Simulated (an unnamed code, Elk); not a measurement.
# How settings move the results for CdO

```
Cd O
1.0
     0.00000    2.36099    2.36099
     2.36099    0.00000    2.36099
     2.36099    2.36099    0.00000
Cd O
1 1
Direct
  0.00000 0.00000 0.00000
  0.50000 0.50000 0.50000
```

Atoms are numbered in the order listed.

Structure from Materials Project entry mp-1132 (possibly hypothetical), not relaxed further.

Sphere radii of the base run: Cd 2.42, O 1.67 bohr.

Level of theory: Elk 11.2.3 with local patches, DFT, PBE, all-electron APW+lo, Dirac cores, scalar-relativistic bands.

Settings: a Γ-centred 11×11×11 k mesh, Fermi–Dirac smearing of 0.0544 eV, R·Kmax = 8 on the mean sphere radius, lmax = 10, no spin polarisation; the unnamed code's LAPW agrees with Elk's plain run of this crystal in finding no gap (where the two part, Elk's levels and gaps are left out). One setting is then changed at a time.

| basis extension | free energy less the base's (meV/atom) | Cd1 1s below the Fermi level (eV) | charge in the sphere of Cd1 (e) | loops | basis size at Γ |
| --- | --- | --- | --- | --- | --- |
| as above (base) | 0.0 | 26504.72 | 46.207 | 18 | 194 |
| nxlo = 1 | -4.8 | 26504.73 | 46.206 | 18 | 206 |
| nxoapwlo = 1 (LAPW in place of APW) | 10.3 | 26504.77 | 46.206 | 18 | 194 |
| nxlo = 2 with conduction local orbitals | -6.0 | 26504.71 | 46.206 | 18 | 347 |

Wall-clock with 2 atoms in the input: unnamed code, 27 s, on one thread of Arm Neoverse N1 (where recorded). Some hosts were shared with other jobs. The unnamed code was a development build.
